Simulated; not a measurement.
# NiSe (P6_3/mmc): one cell, many starting occupations, part 3 of 3

Aim: start the open shells of NiSe (P6_3/mmc) from different occupation matrices at one fixed cell, and see in which states the SCF ends. Cell and atoms stay fixed.

DFT PBEsol+U (U_eff = 1 eV on Ni d), plane waves, PAW. The steps go on from the part before.

**7. From atoms, default search**

Contents of input.yaml:

```yaml
crystal:
  lattice:
    - [3.66130116, 0.0, 0.0]
    - [-1.83065058, 3.17077982, 0.0]
    - [0.0, 0.0, 5.35620095]
  atoms:
    - { symbol: Ni, position: [0.0, 0.0, 0.0], spin: 2.0 }
    - { symbol: Ni, position: [0.0, 0.0, 0.5], spin: -2.0 }
    - { symbol: Se, position: [0.3333333333, 0.6666666667, 0.25] }
    - { symbol: Se, position: [0.6666666667, 0.3333333333, 0.75] }
basis:
  ecutwfc: 420
  ecutrho_ratio: 4
kpoints:
  mp_grid: { grid: [6, 6, 4] }
hamiltonian:
  xc: pbesol
  hubbard:
    sites: [{ site: 0, l: d, u_eff: 1.0 }, { site: 1, l: d, u_eff: 1.0 }]
scf:
  occupations: { method: gaussian, width: 0.05 }
output:
  forces: true
  stress: true
  eigenvalues: true
  populations: true
  hubbard: { sites: [{ site: 0, l: d }, { site: 1, l: d }] }
  write_density: true
  write_potential: true
  elf: true
  volumetric_format: npy
magnetization:
  spin_polarized: true
```

Run with:

```sh
$ dft run input.yaml --threads 2 --pin off --max-ram 3072MiB --backend cpu --events-out ev --progress --plain --runs-dir out
```

What it wrote:

```text
Warning: RAYON_NUM_THREADS=2 ignored (pool sized by the plan → 2); use --threads N
Ni: projections on atomic orbitals take those of the free atom [Ne] 3s2 3p6 3d8 4s2, of charge +0.00 (hamiltonian.pseudopotentials.projection_atoms); the dataset's partial waves leave at most 1.6e-6 of an orbital's norm unspanned inside its sphere
Se: projections on atomic orbitals take those of the free atom [Ar] 3d10 4s2 4p4, of charge +0.00 (hamiltonian.pseudopotentials.projection_atoms); the dataset's partial waves leave at most 2.3e-6 of an orbital's norm unspanned inside its sphere
Engine: dft, aarch64-unknown-linux-gnu
Pseudopotentials: kind: paw
Pseudopotential: Ni, paw, valence charge 18, recommended cutoff 420 eV (normal), Ni.paw
Pseudopotential: Se, paw, valence charge 16, recommended cutoff 420 eV (normal), Se.paw
Functional definition: PBEsol
  exchange = pbesol_x
  correlation = pbesol_c
Crystal: 4 atoms, lattice volume = 62.181 Å³
Basis set: ecut = 420 eV, 1193 PW (Γ), exchange–correlation on 50×50×72 points (8 copies of the dense FFT grid, shifted against one another)
Bands: 44, of which v1, the nominal top of the filled ones, is band 34 counted from 1 (33 counted from 0)
Symmetry: 12 space group operations
Space group: P-3m1 (ITA 164), of the structure as read, at distance tolerance 4.0e-5 Å
Magnetic group: BNS 194.269 (UNI 1499), of the structure as read, at distance tolerance 4.0e-5 Å
k-points: 24 of 144
Non-local potential: Ni, projectors of the file, l = 0: 3, l = 1: 2, l = 2: 3, l = 3: 1
Non-local potential: Se, projectors of the file, l = 0: 2, l = 1: 2, l = 2: 3, l = 3: 1
PAW form: soft (Blöchl's): semilocal exchange-correlation on the pseudo side does not see the compensation charge
PAW frozen core: Ni, regenerated for the run's functional, and the local potential with it (the file was generated under x = pbe(κ = 0.804, μ = 0.2195149727645171), c = pbe(β = 0.06672455060314922))
PAW frozen core: Se, regenerated for the run's functional, and the local potential with it (the file was generated under x = pbe(κ = 0.804, μ = 0.2195149727645171), c = pbe(β = 0.06672455060314922))
PAW one-centre angular grid: Ni, 590 points (default); XC on 64 Gauss nodes
PAW one-centre angular grid: Se, 590 points (default); XC on 64 Gauss nodes
Initial density: superposition of atomic densities (chi_scale 0.1, normalization cell)
Starting moments: Σ|m| = 4 μB on 2 of 4 sites
Starting magnetic order: altermagnet, g-wave, bulk spin-momentum locking; spin-degenerate planes through Γ normal to [0 0 1], [1 -1 0], [1 2 0], [2 1 0] of the run's lattice
Initial wavefunctions: pseudopotential atomic-orbital guess
Functional: x = pbesol(κ = 0.804, μ = 0.12345679012345678), c = pbesol(β = 0.046)
SCF iter   1: F=—  HF=-22459.071111 eV  |F-HF|=—  |Δ(HF+E_count)|=         —  Δρ=1.41e-1 (↑1.41e-1 ↓1.41e-1)  dr2=1.40e1  dr2_m=7.53e0  M=-0.000 μB ∫|m|=1.136 μB  β_m=0.30  ethr=3.10e-3  ⟨swp⟩=5.4  Hψ=7255  notcnv=0  defer=8
preconditioner: auto → Kerker (q_TF=auto, 2.769 Å⁻¹)  [metal: Δε(μ)=0.017 eV  Ē_g=11.303 eV  σ=0.050 eV  W_gap=0.19  n_scr=22 (ndim 8)  ℏωp=26.6 eV  f_vac=0.000  D(μ)=4.18/eV (n_scr^D=40)]
spin=Collinear: Kerker preconditioning applied to the charge; magnetization (m = ρ↑ − ρ↓) channel mixes plain (no charge-response kernel on spin).
SCF iter   2: F=—  HF=-22458.304773 eV  |F-HF|=—  |Δ(HF+E_count)|=   7.66e-1  Δρ=6.32e-2 (↑6.32e-2 ↓6.32e-2)  dr2=4.92e-1  dr2_m=2.04e0  M=-0.000 μB ∫|m|=1.631 μB  β_m=0.30  ethr=3.10e-3  ⟨swp⟩=3.0  Hψ=4576  notcnv=0  defer=188
SCF iter   3: F=—  HF=-22458.368719 eV  |F-HF|=—  |Δ(HF+E_count)|=   6.39e-2  Δρ=5.45e-2 (↑5.45e-2 ↓5.45e-2)  dr2=8.51e-1  dr2_m=1.54e0  M=0.000 μB ∫|m|=1.412 μB  β_m=0.30  ethr=7.24e-4  ⟨swp⟩=2.7  Hψ=3468  notcnv=0  defer=168
SCF iter   4: F=—  HF=-22458.336101 eV  |F-HF|=—  |Δ(HF+E_count)|=   3.26e-2  Δρ=3.10e-2 (↑3.09e-2 ↓3.10e-2)  dr2=8.30e-1  dr2_m=3.04e-1  M=-0.000 μB ∫|m|=1.751 μB  β_m=0.30  ethr=7.24e-4  ⟨swp⟩=3.0  Hψ=3298  notcnv=0  defer=160
SCF iter   5: F=—  HF=-22458.356615 eV  |F-HF|=—  |Δ(HF+E_count)|=   2.05e-2  Δρ=2.61e-2 (↑2.61e-2 ↓2.60e-2)  dr2=5.05e-2  dr2_m=3.71e-1  M=0.001 μB ∫|m|=1.531 μB  β_m=0.30  ethr=7.24e-4  ⟨swp⟩=2.0  Hψ=2786  notcnv=0  defer=156
SCF iter   6: F=—  HF=-22458.400465 eV  |F-HF|=—  |Δ(HF+E_count)|=   4.38e-2  Δρ=2.13e-2 (↑2.01e-2 ↓2.13e-2)  dr2=1.76e-2  dr2_m=2.40e-1  M=-0.007 μB ∫|m|=1.475 μB  β_m=0.30  ethr=7.42e-5  ⟨swp⟩=2.0  Hψ=2847  notcnv=0  defer=156
Mixer restart at iter 6: flushing history
spin-set hold released at iteration 6 (site moments contracting): the magnetisation degrees of freedom join the quasi-Newton model from the next iteration; the mixer history was flushed
SCF iter   7: F=—  HF=-22458.423530 eV  |F-HF|=—  |Δ(HF+E_count)|=   2.31e-2  Δρ=1.96e-2 (↑1.96e-2 ↓1.70e-2)  dr2=6.49e-3  dr2_m=1.89e-1  M=0.012 μB ∫|m|=1.393 μB  β_m=0.65  ethr=2.59e-5  ⟨swp⟩=2.0  Hψ=2490  notcnv=0  defer=156
SCF iter   8: F=—  HF=-22458.493481 eV  |F-HF|=—  |Δ(HF+E_count)|=   7.00e-2  Δρ=2.42e-2 (↑1.60e-2 ↓2.42e-2)  dr2=6.28e-1  dr2_m=6.24e-2  M=-0.156 μB ∫|m|=1.287 μB  β_m=0.30  ethr=9.55e-6  ⟨swp⟩=2.9  Hψ=4253  notcnv=0  defer=156  recentre
SCF iter   9: F=—  HF=-22458.480003 eV  |F-HF|=—  |Δ(HF+E_count)|=   1.35e-2  Δρ=2.22e-2 (↑2.22e-2 ↓1.16e-2)  dr2=4.09e-1  dr2_m=6.28e-2  M=0.127 μB ∫|m|=1.268 μB  β_m=0.39  ethr=9.55e-6  ⟨swp⟩=2.5  Hψ=4410  notcnv=0  defer=156
[... 10 lines left out ...]
SCF 1 converged in 19 iterations: F = -22458.481089 eV  dr2 = 7.50e-10
Symmetry: 1 space group operations
k-points: 76 of 144 (time reversal used)
[... 1 line left out ...]
preconditioner: auto → Kerker (q_TF=auto, 2.769 Å⁻¹)  [metal: Δε(μ)=0.011 eV  Ē_g=11.305 eV  σ=0.050 eV  W_gap=0.13  n_scr=22 (ndim 8)  ℏωp=26.6 eV  f_vac=0.000  D(μ)=4.46/eV (n_scr^D=42)]
spin=Collinear: Kerker preconditioning applied to the charge; magnetization (m = ρ↑ − ρ↓) channel mixes plain (no charge-response kernel on spin).
[... 4 lines left out ...]
SCF iter   6: F=—  HF=-22458.480297 eV  |F-HF|=—  |Δ(HF+E_count)|=   1.18e-3  Δρ=6.84e-3 (↑6.84e-3 ↓2.47e-3)  dr2=3.54e-2  dr2_m=4.59e-3  M=0.017 μB ∫|m|=0.912 μB  β_m=0.93  ethr=9.78e-5  ⟨swp⟩=2.0  Hψ=8741  notcnv=0  defer=464
SCF iter   7: F=—  HF=-22458.485115 eV  |F-HF|=—  |Δ(HF+E_count)|=   4.82e-3  Δρ=1.05e-2 (↑3.61e-3 ↓1.05e-2)  dr2=9.95e-2  dr2_m=7.02e-3  M=-0.041 μB ∫|m|=0.890 μB  β_m=0.69  ethr=5.21e-5  ⟨swp⟩=2.0  Hψ=8350  notcnv=0  defer=464  recentre
SCF iter   8: F=—  HF=-22458.479951 eV  |F-HF|=—  |Δ(HF+E_count)|=   5.16e-3  Δρ=3.45e-3 (↑3.45e-3 ↓1.33e-3)  dr2=5.22e-3  dr2_m=2.34e-3  M=0.007 μB ∫|m|=0.873 μB  β_m=0.74  ethr=5.21e-5  ⟨swp⟩=2.0  Hψ=8606  notcnv=0  defer=464
SCF iter   9: F=—  HF=-22458.480811 eV  |F-HF|=—  |Δ(HF+E_count)|=   8.59e-4  Δρ=9.57e-4 (↑9.57e-4 ↓7.06e-4)  dr2=4.23e-4  dr2_m=3.15e-4  M=0.001 μB ∫|m|=0.811 μB  β_m=0.87  ethr=7.68e-6  ⟨swp⟩=2.0  Hψ=8477  notcnv=0  defer=464
SCF iter  10: F=—  HF=-22458.481100 eV  |F-HF|=—  |Δ(HF+E_count)|=   2.90e-4  Δρ=3.72e-4 (↑2.46e-4 ↓3.72e-4)  dr2=9.11e-5  dr2_m=4.15e-5  M=-0.001 μB ∫|m|=0.769 μB  β_m=0.80  ethr=6.21e-7  ⟨swp⟩=2.0  Hψ=10207  notcnv=0  defer=464
SCF iter  11: F=—  HF=-22458.481088 eV  |F-HF|=—  |Δ(HF+E_count)|=   1.20e-5  Δρ=2.77e-4 (↑2.53e-4 ↓2.77e-4)  dr2=7.01e-5  dr2_m=1.67e-5  M=-0.000 μB ∫|m|=0.759 μB  β_m=0.76  ethr=1.34e-7  ⟨swp⟩=2.1  Hψ=10209  notcnv=0  defer=464
SCF iter  12: F=—  HF=-22458.481087 eV  |F-HF|=—  |Δ(HF+E_count)|=   1.31e-6  Δρ=8.11e-5 (↑8.11e-5 ↓5.30e-5)  dr2=5.50e-6  dr2_m=1.57e-6  M=-0.000 μB ∫|m|=0.751 μB  β_m=0.88  ethr=1.03e-7  ⟨swp⟩=2.0  Hψ=10487  notcnv=0  defer=464
SCF iter  13: F=—  HF=-22458.481089 eV  |F-HF|=—  |Δ(HF+E_count)|=   1.60e-6  Δρ=3.06e-5 (↑2.65e-5 ↓3.06e-5)  dr2=1.42e-6  dr2_m=1.08e-7  M=0.000 μB ∫|m|=0.747 μB  β_m=0.90  ethr=8.10e-9  ⟨swp⟩=2.0  Hψ=8642  notcnv=0  defer=464
SCF iter  14: F=—  HF=-22458.481089 eV  |F-HF|=—  |Δ(HF+E_count)|=   2.89e-7  Δρ=1.28e-5 (↑9.33e-6 ↓1.28e-5)  dr2=2.60e-7  dr2_m=3.19e-9  M=-0.000 μB ∫|m|=0.748 μB  β_m=0.95  ethr=2.09e-9  ⟨swp⟩=2.1  Hψ=8004  notcnv=0  defer=464
SCF iter  15: F=-22458.481089 eV  HF=-22458.481089 eV  |F-HF|=1.92e-8  |Δ(HF+E_count)|=   5.38e-9  Δρ=3.54e-6 (↑3.29e-6 ↓3.54e-6)  dr2=2.38e-8  dr2_m=2.35e-10  M=-0.000 μB ∫|m|=0.748 μB  ethr=1.47e-10  ⟨swp⟩=12.6  Hψ=42332  notcnv=0
SCF 2 converged in 15 iterations: F = -22458.481089 eV  dr2 = 2.38e-8
an SCF from antiferromagnetic starting moments (2.00, -2.00, 0.00, 0.00 Bohr magnetons, atom by atom) closed no lower than the state that the run had reached (+0.00 meV in free energy), which stands
SCF converged after 19 iterations
Magnetization: 0.0000 μB (34.0000 up, 34.0000 down)
Absolute magnetization: 0.7497 μB (∫|ρ↑−ρ↓|, with the PAW one-centre terms)
Spin contamination: 0.2560 ħ² per cell (⟨S²⟩ above its minimum at these occupations)
Per-site moments (μB) at R_I (Å): [(0.31355980791493554, 1.032192621718261), (-0.31352288734705647, 1.032192621718261), (3.91189867958263e-7, 1.032192621718261), (3.9118986757386847e-7, 1.032192621718261)]
Free energy (F): -22458.481089 eV
Harris-Foulkes:  -22458.481089 eV  (|F-HF|=1.09e-11)
Internal energy: -22458.477737 eV  (E = F + TS)
E sigma→0 (E₀):  -22458.479413 eV
Entropy (-TS):   -0.003352 eV (-0.838 meV/atom)
Fermi energy:    13.831138 eV
--- Per-component energies (eV) ---
  E_band       = -1335.140994
  E_kinetic    = 804.589565
  E_local      = -12149.771807  (includes V_loc(G=0)·N_el)
  E_nonlocal   = 107.636729
  E_hartree    = 5481.100041
  E_xc         = -373.810792
  E_vxc        = -412.599476  (∫ρ·V_xc dr)
  E_hubbard    = 0.901682  (on-site DFT+U / exact-exchange correction)
  E_vhub       = -7.064407  (the Hubbard potential's part of the band-sum identity)
  E_paw        = -6941.446032  (= ΣΔE_a)
  E_vpaw       = -640.130420  (= ΣTr[D̂ρ^β])
  E_aug_tail   = -0.000188  (compensation charges beyond the density's cutoff)
  E_ewald      = -9390.088414
  E_core_change = 2.411479  (= ΣΔE_core)
  E_smearing   = -0.003352  (= −TS)
  E_closure    = -0.000000  (closes the sum)
  Σ components = -22458.481089   (vs F -22458.481089, Δ=0.00e0)
--- Forces (eV/Å), atoms counted from 1 ---
  atom   1  Ni     0.00000000     0.00000000     0.00000000
  atom   2  Ni     0.00000000     0.00000000     0.00000000
  atom   3  Se     0.00000000    -0.00000000     0.00000078
  atom   4  Se     0.00000000     0.00000000    -0.00000078
  max |Σ_I F_I| component: 4.63e-18 eV/Å
--- Stress (GPa, compression-positive) ---
       -4.997111       0.000000      -0.000000
        0.000000      -4.997111      -0.000000
       -0.000000      -0.000000      -8.422080
  P = ⅓ Tr σ = -6.1388 GPa (-61.388 kbar)
--- Band table (eV; the first three rows and the last of 48) ---
  k-point 0 ↑: bands = ["-88.9489", "-88.5586", "-49.5237", "-49.5237", "-49.5058", "-49.1479", "-49.1479", "-49.1135", "-34.6983", "-34.6983", "-34.6974", "-34.6974", "-34.6971", "-34.6971", "-34.6956", "-34.6956", "-34.6947", "-34.6944", "-1.7193", "0.5457", "6.6263", "9.3339", "9.3339", "10.7035", "11.3129", "11.3129", "11.6384", "11.6384", "12.4025", "12.4025", "12.6184", "12.6184", "13.4077", "13.8748", "15.3705", "15.3705", "16.8248", "17.1323", "20.2705", "20.2705", "23.6193", "23.6193", "24.2447", "24.5986"]
  k-point 1 ↑: bands = ["-88.9489", "-88.5585", "-49.5237", "-49.5237", "-49.5049", "-49.1480", "-49.1480", "-49.1145", "-34.6981", "-34.6981", "-34.6974", "-34.6974", "-34.6970", "-34.6970", "-34.6959", "-34.6959", "-34.6946", "-34.6945", "-1.4808", "0.0618", "7.4967", "9.5271", "9.5271", "10.7079", "10.9795", "10.9795", "11.4237", "11.4237", "12.0718", "12.0718", "12.6210", "12.9639", "13.5457", "13.5457", "15.1873", "15.1873", "17.4113", "18.1887", "20.2827", "20.2827", "21.9562", "21.9562", "23.2640", "23.4362"]
  k-point 2 ↑: bands = ["-88.9489", "-88.5585", "-49.5237", "-49.5237", "-49.5040", "-49.1480", "-49.1480", "-49.1155", "-34.6978", "-34.6978", "-34.6975", "-34.6975", "-34.6966", "-34.6966", "-34.6964", "-34.6964", "-34.6945", "-34.6945", "-0.8172", "-0.8134", "9.3952", "9.4232", "9.9682", "9.9682", "10.2566", "10.2566", "11.6123", "11.6123", "11.8411", "11.8411", "12.1543", "12.3045", "14.4052", "14.4052", "14.7135", "14.7135", "18.4539", "18.5045", "20.6981", "20.6981", "20.7197", "20.7197", "22.4131", "22.4469"]
  k-point 23 ↓: bands = ["-88.9488", "-88.5584", "-49.5246", "-49.5246", "-49.5038", "-49.1490", "-49.1490", "-49.1153", "-34.6974", "-34.6974", "-34.6973", "-34.6971", "-34.6966", "-34.6966", "-34.6966", "-34.6965", "-34.6936", "-34.6936", "0.3522", "0.3522", "7.6803", "7.6803", "8.0246", "8.0257", "10.1668", "10.1668", "11.7598", "11.8054", "11.8054", "11.9591", "12.4179", "12.4179", "12.5025", "12.5025", "15.4148", "15.4148", "19.3773", "19.3773", "20.0215", "20.0527", "22.7524", "22.7559", "23.6179", "23.6179"]
Occupation matrices written to <dir>
--- Löwdin populations: 4 sites ---
  site symbol       q [e]    m [muB]
     0     Ni     17.4840     0.3018
     1     Ni     17.4840    -0.3018
     2     Se     16.3088     0.0000
     3     Se     16.3088     0.0000
  spilling = 0.006094 (of n_electrons = 68.000000)
--- Occupation matrices: 2 shells (run DFT+U table (all-electron-ortho-atomic); ε = 1.05e-3) ---
  Ni0 d_3D: site group D3d (-3m)
  Ni0 d_3D up     Tr n = 4.5897  λ = 0.854 0.854 0.951 0.965 0.965  [2× xz 0.29 Eg(1.00) | z2 1.00 A1g(1.00) | 2× x2-y2 0.29 Eg(1.00)]
  Ni0 d_3D dn     Tr n = 4.2781  λ = 0.702 0.702 0.945 0.965 0.965  [2× xz 0.32 Eg(1.00) | z2 1.00 A1g(1.00) | 2× x2-y2 0.32 Eg(1.00)]
  Ni1 d_3D: site group D3d (-3m)
  Ni1 d_3D up     Tr n = 4.2781  λ = 0.702 0.702 0.945 0.965 0.965  [2× xz 0.32 Eg(1.00) | z2 1.00 A1g(1.00) | 2× x2-y2 0.32 Eg(1.00)]
  Ni1 d_3D dn     Tr n = 4.5897  λ = 0.854 0.854 0.951 0.965 0.965  [2× xz 0.29 Eg(1.00) | z2 1.00 A1g(1.00) | 2× x2-y2 0.29 Eg(1.00)]
  Tr n, λ and their labels are of the run-group-symmetrised matrices; stabiliser: 24 of 48 elements of G0×{1,Θ} (closed), max defect 1.7e-5 at τ = 2.2e-4
```

Wall time 37 s (2 threads of Arm Neoverse V2, shared host); peak memory 0.63 GiB.

End state: no gap, pressure -6.1 GPa, moments in spheres Ni 0.31, -0.31 μB, largest force component 0.00 eV/Å, 12 symmetry operations imposed.

The shells' filling, with natural orbitals sorted by occupation:

```tsv
shell	channel	electrons	over 0.8	0.2 to 0.8	under 0.2
Ni 3d (atom 1)	up	4.59	5	0	0
Ni 3d (atom 1)	down	4.28	3	2	0
Ni 3d (atom 2)	up	4.28	3	2	0
Ni 3d (atom 2)	down	4.59	5	0	0
```

Density in a lattice plane of the grid's cell (edges 3.66 and 5.36 Å, at 0.000 of the third edge), which holds Ni.

Ten even steps from ' ' (0.14 e/Å³) to '@' (60.81 e/Å³):
```
++--..                      ..--
..                              
                                
                                
                                
                                
                                
..                              
++--..                      ..--
@@++..                      ..++
++--..                      ..--
..                              
                                
                                
                                
                                
                                
..                              
++--..                      ..--
@@**..                      ..**
```
Columns run along the first of these edges and rows up along the second, over one cell in 16 and 20 even steps from the bottom left corner. Atoms in the plane (fractional): Ni at (0.00, 0.00), Ni at (0.00, 0.50).

ELF in the same plane.

Values, 12 rows by 8 columns:
```
0.43 0.27 0.17 0.29 0.33 0.29 0.17 0.27
0.20 0.16 0.27 0.52 0.58 0.52 0.27 0.16
0.19 0.21 0.38 0.60 0.63 0.60 0.38 0.21
0.19 0.15 0.27 0.53 0.58 0.53 0.27 0.15
0.43 0.27 0.16 0.29 0.33 0.29 0.16 0.27
0.70 0.40 0.18 0.17 0.16 0.17 0.18 0.40
0.43 0.27 0.16 0.29 0.33 0.29 0.16 0.27
0.19 0.15 0.27 0.53 0.58 0.53 0.27 0.15
0.19 0.21 0.38 0.60 0.63 0.60 0.38 0.21
0.20 0.16 0.27 0.52 0.58 0.52 0.27 0.16
0.43 0.27 0.17 0.29 0.33 0.29 0.17 0.27
0.73 0.41 0.18 0.17 0.15 0.17 0.18 0.41
```
Columns run along the first of these edges and rows up along the second, over one cell in 8 and 12 even steps from the bottom left corner. Atoms in the plane (fractional): Ni at (0.00, 0.00), Ni at (0.00, 0.50).

Both are smooth fields of the valence electrons: close to the nuclei they are not physical.

Spin density (up less down) in a lattice plane of the grid's cell (edges 3.66 and 5.36 Å, at 0.000 of the third edge), which holds Ni.

Values in e/Å³, 12 rows by 8 columns:
```
 0.15  0.09  0.00  0.00  0.00  0.00  0.00  0.09
 0.00  0.00  0.00  0.00  0.00  0.00  0.00  0.00
 0.00  0.00  0.00  0.00  0.00  0.00  0.00  0.00
 0.00  0.00  0.00  0.00  0.00  0.00  0.00  0.00
-0.16 -0.09  0.00  0.00  0.00  0.00  0.00 -0.09
-1.21 -0.20  0.00  0.00  0.00  0.00  0.00 -0.20
-0.16 -0.09  0.00  0.00  0.00  0.00  0.00 -0.09
 0.00  0.00  0.00  0.00  0.00  0.00  0.00  0.00
 0.00  0.00  0.00  0.00  0.00  0.00  0.00  0.00
 0.00  0.00  0.00  0.00  0.00  0.00  0.00  0.00
 0.15  0.09  0.00  0.00  0.00  0.00  0.00  0.09
 1.33  0.20  0.00  0.00  0.00  0.00  0.00  0.20
```
Columns run along the first of these edges and rows up along the second, over one cell in 8 and 12 even steps from the bottom left corner. Atoms in the plane (fractional): Ni at (0.00, 0.00), Ni at (0.00, 0.50).

The highest ELF values outside the cores: 0.79 in the shell around Se, 0.8 Å from Se.

ELF in the plane through atom 1 (Ni) and two of its nearest Se neighbours, 7.2 Å on a side, that atom in the middle and its first bond to the right.

Ten even steps from '0' (0.08) to '9' (0.79):
```
7899841111467764211122221
8999862125899998621111111
8998741137984479831246421
4666420037962169831268521
1221000026997799731233311
1111100014799997411111111
1256653111234442113566531
4799998521111111258999974
7996589831244421389856896
7962159941269621499512697
6986589831244421389856997
4799998521111111258999974
1356653112444321113566521
1111111147999974100011111
1133321379977996200001221
1258621389612697300246664
1246421389744897311478998
1111111268999985212689998
1222211124677641111489987
```
Atoms in the plane (Å from the middle): Se (0.2, 2.5), Se (-2.5, 0.0), Ni (2.7, 2.5), Se (2.5, 0.0), Ni (0.0, 0.0), Se (-0.2, -2.5), Ni (-2.7, -2.5).

**8. The states in order of energy**

What follows sums up all 3 parts.

Energies count from the lowest free state and have the smearing extrapolated to zero.

| start | energy (meV/atom) | gap (eV) | pressure (GPa) | largest moment (μB) | SCF cycles | time |
| --- | --- | --- | --- | --- | --- | --- |
| random orbitals: single harmonics, first filling | 0.0 | metal | -6.1 | 0.31 | 33 | 23 s |
| from atoms, default search | 0.0 | metal | -6.1 | 0.31 | 34 | 37 s |
| random orbitals: fully mixed, first filling | 0.0 | metal | -6.1 | 0.31 | 30 | 30 s |
| from atoms, symmetry kept, no search | 0.0 | metal | -6.1 | 0.31 | 15 | 6.1 s |
| random orbitals: drawn by pairs, first filling | 0.0 | metal | -6.1 | 0.31 | 34 | 25 s |
| natural orbitals of the symmetric run, filled by rank | 0.0 | metal | -6.1 | 0.31 | 28 | 10 s |

The 6 free runs end within about 1 meV/atom of each other. The run with the program's default settings reaches the lowest one found. The lowest state found need not be the ground state, and the geometry wasn't relaxed for any of them.
